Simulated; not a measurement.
**An input for RbTaGeS5**

```yaml
crystal:
  lattice:
    - [7.040199514, 0.0, 0.0]
    - [1.8876741764, 6.9580764013, 0.0]
    - [1.8124301875, 2.8269686228, 8.5015187602]
  atoms:
    - { symbol: Rb, position: [0.58951353, 0.36251601, 0.31074486] }
    - { symbol: Rb, position: [0.41048647, 0.63748399, 0.68925514] }
    - { symbol: Ta, position: [0.23925125, 0.03059529, 0.0057717] }
    - { symbol: Ta, position: [0.76074875, 0.96940471, 0.9942283] }
    - { symbol: Ge, position: [0.98075449, 0.7031223, 0.37531268] }
    - { symbol: Ge, position: [0.01924551, 0.2968777, 0.62468732] }
    - { symbol: S, position: [0.0695755, 0.75695451, 0.99951583] }
    - { symbol: S, position: [0.43529564, 0.22786265, 0.03114769] }
    - { symbol: S, position: [0.69607912, 0.87389108, 0.29025902] }
    - { symbol: S, position: [0.22645935, 0.86203889, 0.29547043] }
    - { symbol: S, position: [0.06557398, 0.38610942, 0.3592034] }
    - { symbol: S, position: [0.93442602, 0.61389058, 0.6407966] }
    - { symbol: S, position: [0.77354065, 0.13796111, 0.70452957] }
    - { symbol: S, position: [0.30392088, 0.12610892, 0.70974098] }
    - { symbol: S, position: [0.56470436, 0.77213735, 0.96885231] }
    - { symbol: S, position: [0.9304245, 0.24304549, 0.00048417] }
kpoints:
  mp_grid: { grid: [4, 4, 4] }
scf:
  occupations: { method: fermi_dirac, width: 0.02 }
  max_iter: 100
hamiltonian:
  xc: pbe
  pseudopotentials: { kind: paw }
output:
  forces: true
  stress: true
  populations: true
  efg:
    quadrupole_moments_barn: { Rb: 0.1335, Ta: 3.17, Ge: -0.196, S: -0.0694 }
    contact_densities: true
ecutwfc: 60
```

```sh
dft run input.yaml --threads 1 --pin off --max-ram 2560MiB --backend cpu --events-out ev --progress --plain --runs-dir out
```

**Question.** What happens when this input is run?

**Answer.** The program refused the input. The input holds a keyword of another program. The program says:

```
Error: YAML parse error: error: line 38 column 1: unknown field `ecutwfc`, expected one of crystal, accuracy, basis, kpoints, hamiltonian, magnetization, projection, total_charge, correlation, batch, efield, external_charges, scf, relax, neb, saddle, md, ramp, phonons, dielectric, real_time, elastic, magnetic_configurations, gw, evaluate, workflow, output, checkpoint, execution
  --> <input>:38:1
   |
36 |     quadrupole_moments_barn: { Rb: 0.1335, Ta: 3.17, Ge: -0.196, …
37 |     contact_densities: true
38 | ecutwfc: 60
   | ^ unknown field `ecutwfc`, expected one of crystal, accuracy, basis, kpoints, hamiltonian, magnetization, projection, total_charge, correlation, batch, efield, external_charges, scf, relax, neb, saddle, md, ramp, phonons, dielectric, real_time, elastic, magnetic_configurations, gw, evaluate, workflow, output, checkpoint, execution
```

Against a sound input the change was `ecutwfc`: not typed → 60; `scf.max_iter`: not typed → 100.

With the sound settings the run converges and gives V_zz (10²¹ V/m²) Rb 1.55 (η 0.61), Ta 7.52 (η 0.76), Ge 5.33 (η 0.66), S7 -4.21 (η 0.36), S8 -3.62 (η 0.86), S9 13.49 (η 0.43), among others; a site carries the number of its first atom in the input. The largest force is 0.4 eV/Å, so the atoms aren't at the calculated equilibrium and relaxing them would move these values. Without spin–orbit coupling the gradients at and beside Ta can be off by some per cent, at some sites by more. With these PAW files V_zz is typically within 2 to 3 % of all-electron values, but misses above 10 % occur on Ta.
